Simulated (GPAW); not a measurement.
# SnAu (Yuanjiangite) (P6_3/mmc) in GPAW: relaxation of cell and atoms with PBE+D4

Aim: the relaxation of cell and atoms of SnAu (Yuanjiangite) with PBE+D4.

Program: GPAW 26.7.0. These are calculated values, not measurements. Logs are shortened: lines on timing, memory, paths and dates and some standing lists are left out, and cuts for length are marked. The log counts tension as positive stress, the text compression.

### Step 1. The crystal as given

Symmetry: P6_3/mmc, No. 194, hexagonal system. Conventional cell: a = 4.314 Å, b = 4.314 Å, c = 5.512 Å, α = 90.00°, β = 90.00°, γ = 120.00°. Au (site symmetry -3m) has 2 Au at 2.76 Å and 6 Sn at 2.85 Å as nearest neighbours. Around Sn (site symmetry -6m2) lie 6 Au at 2.85 Å.

### Step 2. Relaxation of cell and atoms, PBE+D4

The input, run.py:

```python
from ase.calculators.mixing import SumCalculator
from ase.filters import FrechetCellFilter
from ase.io import read, write
from ase.optimize import LBFGS
from dftd4.ase import DFTD4
from gpaw import GPAW, PW

atoms = read('SnAu.cif')

calc = GPAW(mode=PW(600),
            xc='PBE',
            kpts={'size': (5, 5, 3), 'gamma': True},
            occupations={'name': 'fermi-dirac', 'width': 0.05},
            nbands=43,
            convergence={'density': 1e-05, 'energy': 1e-05},
            maxiter=150,
            txt='gpaw.txt')
atoms.calc = SumCalculator([calc, DFTD4(method='pbe')])
opt = LBFGS(FrechetCellFilter(atoms), trajectory='relax.traj', logfile='-')
done = opt.run(fmax=0.02, steps=100)
calc.write('gs.gpw')
write('result.traj', atoms)
print('Converged:', done)
print('Cell:', atoms.cell.cellpar().round(4))
print('Volume:', round(atoms.get_volume(), 4))
print(atoms.get_scaled_positions().round(5))
```

The input, SnAu.cif:

```cif
data_SnAu
_cell_length_a 4.31400000
_cell_length_b 4.31400000
_cell_length_c 5.51200000
_cell_angle_alpha 90.00000000
_cell_angle_beta 90.00000000
_cell_angle_gamma 120.00000000
_space_group_name_H-M_alt 'P6_3/mmc'
_space_group_name_Hall '-P 6c 2c'
_space_group_IT_number 194
loop_
_space_group_symop_operation_xyz
'x,y,z'
'-x,-y,-z'
'x-y,x,z+1/2'
'-x+y,-x,-z+1/2'
'-y,x-y,z'
'y,-x+y,-z'
'-x,-y,z+1/2'
'x,y,-z+1/2'
'-x+y,-x,z'
'x-y,x,-z'
'y,-x+y,z+1/2'
'-y,x-y,-z+1/2'
'-y,-x,-z+1/2'
'y,x,z+1/2'
'-x,-x+y,-z'
'x,x-y,z'
'-x+y,y,-z+1/2'
'x-y,-y,z+1/2'
'y,x,-z'
'-y,-x,z'
'x,x-y,-z+1/2'
'-x,-x+y,z+1/2'
'x-y,-y,-z'
'-x+y,y,z'
loop_
_atom_site_label
_atom_site_type_symbol
_atom_site_symmetry_multiplicity
_atom_site_Wyckoff_symbol
_atom_site_fract_x
_atom_site_fract_y
_atom_site_fract_z
_atom_site_occupancy
Au1 Au 2 a 0.0000000000 0.0000000000 0.5000000000 1
Sn1 Sn 2 c 0.6666666667 0.3333333333 0.7500000000 1
```

Potentials or basis: GPAW PAW data sets (gpaw-data 1.2.1), pw.

Command:

```sh
$ OMP_NUM_THREADS=1 python run.py
```

gpaw.txt:

```text
__  _  _
 | _ |_)|_||  |
 |__||  | ||/\| - 26.7.0

Input parameters:
  mode=PW(ecut=600.0),
  convergence={'density': 1e-05, 'energy': 1e-05},
  kpts=MonkhorstPack(size=(5, 5, 3), gamma=True),
  maxiter=150,
  nbands=43,
  occupations=Occupations(name='fermi-dirac', width=0.05),
  xc=XC(name='PBE')

Diagonalizing LCAO Hamiltonian
Converting LCAO to pw mode

             Sn

       AuSn

       Au

Atoms  # Å, Bohr magnetons
|   | symbol |         x |        y |        z |    initial magnetic moments |
|---|--------|-----------|----------|----------|-----------------------------|
| 0 |     Au |  0.000000 | 0.000000 | 2.756000 | ( 0.0000,  0.0000,  0.0000) |
| 1 |     Au |  0.000000 | 0.000000 | 0.000000 | ( 0.0000,  0.0000,  0.0000) |
| 2 |     Sn |  2.157000 | 1.245345 | 4.134000 | ( 0.0000,  0.0000,  0.0000) |
| 3 |     Sn | -0.000000 | 2.490689 | 1.378000 | ( 0.0000,  0.0000,  0.0000) |

Unit cell  # Å
| periodic |         x |        y |        z |  lengths |     angles |
|----------|-----------|----------|----------|----------|------------|
|      yes |  4.314000 | 0.000000 | 0.000000 | 4.314000 |  90.000000 |
|      yes | -2.157000 | 3.736034 | 0.000000 | 4.314000 |  90.000000 |
|      yes |  0.000000 | 0.000000 | 5.512000 | 5.512000 | 120.000000 |

Number of symmetries: 12
Symmetry operations  # r_c * U_cc + t_c -> r_c
|    | kind |            matrix            |
|----|------|------------------------------|
|  0 |  σ   |  1, 1, 0,  0,-1, 0,  0, 0, 1 |
|  1 |  S6  |  1, 1, 0, -1, 0, 0,  0, 0,-1 |
|  2 |  E   |  1, 0, 0,  0, 1, 0,  0, 0, 1 |
|  3 |  C2  |  1, 0, 0, -1,-1, 0,  0, 0,-1 |
|  4 |  C2  |  0, 1, 0,  1, 0, 0,  0, 0,-1 |
|  5 |  C3  |  0, 1, 0, -1,-1, 0,  0, 0, 1 |
|  6 |  S6  |  0,-1, 0,  1, 1, 0,  0, 0,-1 |
|  7 |  σ   |  0,-1, 0, -1, 0, 0,  0, 0, 1 |
|  8 |  σ   | -1, 0, 0,  1, 1, 0,  0, 0, 1 |
|  9 |  i   | -1, 0, 0,  0,-1, 0,  0, 0,-1 |
| 10 |  C3  | -1,-1, 0,  1, 0, 0,  0, 0, 1 |
| 11 |  C2  | -1,-1, 0,  0, 1, 0,  0, 0,-1 |
[... 212 lines left out ...]
       AuSn

       Au

Atoms  # Å, Bohr magnetons
|   | symbol |         x |        y |         z |    initial magnetic moments |
|---|--------|-----------|----------|-----------|-----------------------------|
| 0 |     Au | -0.000000 | 0.000000 |  2.761345 | ( 0.0000,  0.0000,  0.0000) |
| 1 |     Au | -0.000000 | 0.000000 | -0.000000 | ( 0.0000,  0.0000,  0.0000) |
| 2 |     Sn |  2.160200 | 1.247192 |  4.142019 | ( 0.0000,  0.0000,  0.0000) |
| 3 |     Sn | -0.000000 | 2.494384 |  1.380671 | ( 0.0000,  0.0000,  0.0000) |

Unit cell  # Å
| periodic |         x |        y |         z |  lengths |     angles |
|----------|-----------|----------|-----------|----------|------------|
|      yes |  4.320399 | 0.000000 | -0.000000 | 4.320399 |  90.000000 |
|      yes | -2.160200 | 3.741575 |  0.000000 | 4.320399 |  90.000000 |
|      yes | -0.000000 | 0.000000 |  5.522690 | 5.522690 | 120.000000 |

Number of symmetries: 12
Symmetry operations  # r_c * U_cc + t_c -> r_c
|    | kind |            matrix            |
|----|------|------------------------------|
|  0 |  σ   |  1, 1, 0,  0,-1, 0,  0, 0, 1 |
|  1 |  S6  |  1, 1, 0, -1, 0, 0,  0, 0,-1 |
|  2 |  E   |  1, 0, 0,  0, 1, 0,  0, 0, 1 |
|  3 |  C2  |  1, 0, 0, -1,-1, 0,  0, 0,-1 |
|  4 |  C2  |  0, 1, 0,  1, 0, 0,  0, 0,-1 |
|  5 |  C3  |  0, 1, 0, -1,-1, 0,  0, 0, 1 |
|  6 |  S6  |  0,-1, 0,  1, 1, 0,  0, 0,-1 |
|  7 |  σ   |  0,-1, 0, -1, 0, 0,  0, 0, 1 |
|  8 |  σ   | -1, 0, 0,  1, 1, 0,  0, 0, 1 |
|  9 |  i   | -1, 0, 0,  0,-1, 0,  0, 0,-1 |
| 10 |  C3  | -1,-1, 0,  1, 0, 0,  0, 0, 1 |
| 11 |  C2  | -1,-1, 0,  0, 1, 0,  0, 0,-1 |
[... 209 lines left out ...]
       AuSn

       Au

Atoms  # Å, Bohr magnetons
|   | symbol |         x |         y |         z |    initial magnetic moments |
|---|--------|-----------|-----------|-----------|-----------------------------|
| 0 |     Au |  0.000000 | -0.000000 |  2.792048 | ( 0.0000,  0.0000,  0.0000) |
| 1 |     Au | -0.000000 |  0.000000 | -0.000000 | ( 0.0000,  0.0000,  0.0000) |
| 2 |     Sn |  2.178442 |  1.257724 |  4.188082 | ( 0.0000,  0.0000,  0.0000) |
| 3 |     Sn | -0.000000 |  2.515448 |  1.396014 | ( 0.0000,  0.0000,  0.0000) |

Unit cell  # Å
| periodic |         x |         y |         z |  lengths |     angles |
|----------|-----------|-----------|-----------|----------|------------|
|      yes |  4.356884 |  0.000000 |  0.000000 | 4.356884 |  90.000000 |
|      yes | -2.178442 |  3.773173 | -0.000000 | 4.356884 |  90.000000 |
|      yes |  0.000000 | -0.000000 |  5.584096 | 5.584096 | 120.000000 |

Number of symmetries: 12
Symmetry operations  # r_c * U_cc + t_c -> r_c
|    | kind |            matrix            |
|----|------|------------------------------|
|  0 |  σ   |  1, 1, 0,  0,-1, 0,  0, 0, 1 |
|  1 |  S6  |  1, 1, 0, -1, 0, 0,  0, 0,-1 |
|  2 |  E   |  1, 0, 0,  0, 1, 0,  0, 0, 1 |
|  3 |  C2  |  1, 0, 0, -1,-1, 0,  0, 0,-1 |
|  4 |  C2  |  0, 1, 0,  1, 0, 0,  0, 0,-1 |
|  5 |  C3  |  0, 1, 0, -1,-1, 0,  0, 0, 1 |
|  6 |  S6  |  0,-1, 0,  1, 1, 0,  0, 0,-1 |
|  7 |  σ   |  0,-1, 0, -1, 0, 0,  0, 0, 1 |
|  8 |  σ   | -1, 0, 0,  1, 1, 0,  0, 0, 1 |
|  9 |  i   | -1, 0, 0,  0,-1, 0,  0, 0,-1 |
| 10 |  C3  | -1,-1, 0,  1, 0, 0,  0, 0, 1 |
| 11 |  C2  | -1,-1, 0,  0, 1, 0,  0, 0,-1 |
[... 211 lines left out ...]
       AuSn

       Au

Atoms  # Å, Bohr magnetons
|   | symbol |         x |         y |         z |    initial magnetic moments |
|---|--------|-----------|-----------|-----------|-----------------------------|
| 0 |     Au |  0.000000 | -0.000000 |  2.793225 | ( 0.0000,  0.0000,  0.0000) |
| 1 |     Au | -0.000000 |  0.000000 | -0.000000 | ( 0.0000,  0.0000,  0.0000) |
| 2 |     Sn |  2.179058 |  1.258080 |  4.189848 | ( 0.0000,  0.0000,  0.0000) |
| 3 |     Sn | -0.000000 |  2.516160 |  1.396602 | ( 0.0000,  0.0000,  0.0000) |

Unit cell  # Å
| periodic |         x |         y |         z |  lengths |     angles |
|----------|-----------|-----------|-----------|----------|------------|
|      yes |  4.358116 |  0.000000 |  0.000000 | 4.358116 |  90.000000 |
|      yes | -2.179058 |  3.774239 | -0.000000 | 4.358116 |  90.000000 |
|      yes |  0.000000 | -0.000000 |  5.586450 | 5.586450 | 120.000000 |

Number of symmetries: 12
Symmetry operations  # r_c * U_cc + t_c -> r_c
|    | kind |            matrix            |
|----|------|------------------------------|
|  0 |  σ   |  1, 1, 0,  0,-1, 0,  0, 0, 1 |
|  1 |  S6  |  1, 1, 0, -1, 0, 0,  0, 0,-1 |
|  2 |  E   |  1, 0, 0,  0, 1, 0,  0, 0, 1 |
|  3 |  C2  |  1, 0, 0, -1,-1, 0,  0, 0,-1 |
|  4 |  C2  |  0, 1, 0,  1, 0, 0,  0, 0,-1 |
|  5 |  C3  |  0, 1, 0, -1,-1, 0,  0, 0, 1 |
|  6 |  S6  |  0,-1, 0,  1, 1, 0,  0, 0,-1 |
|  7 |  σ   |  0,-1, 0, -1, 0, 0,  0, 0, 1 |
|  8 |  σ   | -1, 0, 0,  1, 1, 0,  0, 0, 1 |
|  9 |  i   | -1, 0, 0,  0,-1, 0,  0, 0,-1 |
| 10 |  C3  | -1,-1, 0,  1, 0, 0,  0, 0, 1 |
| 11 |  C2  | -1,-1, 0,  0, 1, 0,  0, 0,-1 |
[... 196 lines left out ...]
Forces  # eV/Ang
|        x |        y |        z |
|----------|----------|----------|
| -0.00000 |  0.00000 |  0.00000 |  # Au   0
|  0.00000 | -0.00000 |  0.00000 |  # Au   1
| -0.00000 |  0.00000 |  0.00000 |  # Sn   2
|  0.00000 | -0.00000 | -0.00000 |  # Sn   3

# Writing to gs.gpw (mode='')
```

stdout:

```text
Step          Energy          fmax
LBFGS:    0      -17.117058        0.542511
LBFGS:    1      -17.125679        0.462863
LBFGS:    2      -17.148417        0.023169
LBFGS:    3      -17.148427        0.007862
Converged: True
Cell: [  4.3581   4.3581   5.5865  90.      90.     120.    ]
Volume: 91.8891
[[0.      0.      0.5    ]
 [0.      0.      0.     ]
 [0.66667 0.33333 0.75   ]
 [0.33333 0.66667 0.25   ]]
```

Wall time 67 s (1 thread of Intel Xeon at 2.80GHz (Skylake/Cascade Lake), shared host); peak memory 0.25 GiB.

What came out:

```
Free energy                            : -17.1544 eV
Relaxed volume                         : 22.97 Å³/atom
Relaxed cell                           : a = 4.358 Å, b = 4.358 Å, c = 5.586 Å, α = 90.00°, β = 90.00°, γ = 120.00°
Space group after relaxing (to 0.05 Å) : P6_3/mmc (No. 194)
Energy gained by relaxing              : 7.8 meV/atom
Ionic steps                            : 4
Pressure after relaxing                : 0.0 GPa
Band gap on the k mesh                 : none (metal or under the smearing width)
Dispersion energy per atom             : -0.500 eV
```

Stress tensor (GPa, compression positive):
```
-0.03  0.00  0.00
 0.00 -0.03  0.00
 0.00  0.00  0.05
```

The path:
```csv
step,energy change (eV),largest force (eV/Å),pressure (GPa),volume (Å³)
1,0.0000,0.0001,3.30,88.84
2,-0.0086,0.0001,2.79,89.27
3,-0.0314,0.0000,0.09,91.80
4,-0.0314,0.0000,0.00,91.89
```

Final structure:
```cif
data_structure
_symmetry_space_group_name_H-M 'P 1'
_symmetry_Int_Tables_number 1
_cell_length_a 4.3581
_cell_length_b 4.3581
_cell_length_c 5.5865
_cell_angle_alpha 90.000
_cell_angle_beta 90.000
_cell_angle_gamma 120.000
_cell_volume 91.89
loop_
_atom_site_label
_atom_site_type_symbol
_atom_site_fract_x
_atom_site_fract_y
_atom_site_fract_z
_atom_site_occupancy
Au1 Au 0.00000 0.00000 0.50000 1
Au2 Au 0.00000 0.00000 0.00000 1
Sn1 Sn 0.66667 0.33333 0.75000 1
Sn2 Sn 0.33333 0.66667 0.25000 1
```

Caveat: the k mesh is coarse (spacing up to 0.38 Å⁻¹), so the values aren't converged; with these Cu and Au data sets, volumes or pressures lay over 1.5 % or 2 GPa off other programs in two to four cells of ten; the real-space grid changes only in steps as the cell moves; pairwise dispersion overbinds metals, which lowers pressure and volume.
